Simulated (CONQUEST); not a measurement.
# Ta2C under changes of volume

One of the cells (13.774 Å³/atom); the others are scaled copies at fixed shape and fractional positions:

```xyz
6
Lattice="3.1059 0.0000 0.0000 0.0000 4.9464 0.0000 0.0000 0.0000 5.3796" Properties=species:S:1:pos:R:3 pbc="T T T"
Ta    0.0000    3.6999    1.7932
Ta    1.5530    3.6999    4.4830
Ta    0.0000    1.2465    3.5864
Ta    1.5530    1.2465    0.8966
C     0.0000    0.0000    0.0000
C     1.5530    0.0000    2.6898
```

```yaml
Program: CONQUEST 1.3
Functional: PBEsol
Potentials_or_basis: PseudoDojo NC PBEsol, DZP, grid of 32 × 48 × 60 points
k_mesh: 9 × 6 × 5
Occupations: fermi-dirac, width 0.05 eV
Spin: no spin polarisation
```

```csv
volume (Å³/atom),energy over the lowest point (meV/atom),pressure (GPa),largest force (eV/Å)
12.948,45.05,19.4,1.063
13.223,?,?,?
13.499,3.79,5.2,0.599
13.774,0.00,-0.7,0.384
14.050,5.99,-6.1,0.207
14.325,21.04,-11.1,0.031
14.601,44.28,-15.8,0.147
```

Problem. What does the run at 13.223 Å³/atom give?

Solution. Energy over the lowest point 18.28 meV/atom; pressure 11.9 GPa; largest force 0.827 eV/Å.

Worked out: A Birch-Murnaghan fit of order 3 (a polynomial in V^(-2/3)) to the other rows has its minimum at 13.74 Å³/atom with B0 = V·E''(V) = 290 GPa and B' = 3.7 at fixed shape and positions, which overstates the stiffness. It gives 18.50 meV/atom at 13.223 Å³/atom, against the run's 18.28, and -dE/dV = 11.9 GPa, against 11.9.

Energies are extrapolated to zero smearing.

Caveats: the basis of atomic orbitals isn't converged, which shifts pressures, moduli and gaps; forces of over 1 eV/Å show positions far from the minimum, so gaps and moduli don't describe the material at rest (some runs).

Run times: 7 timed runs behind this (PBEsol equation of state) took 2.6 to 3.1 min of wall time each (median 2.9 min), on one thread of Intel Xeon Platinum 8488C (Sapphire Rapids). Launch command: `OMP_NUM_THREADS=1 Conquest`. The hosts were shared with other jobs.
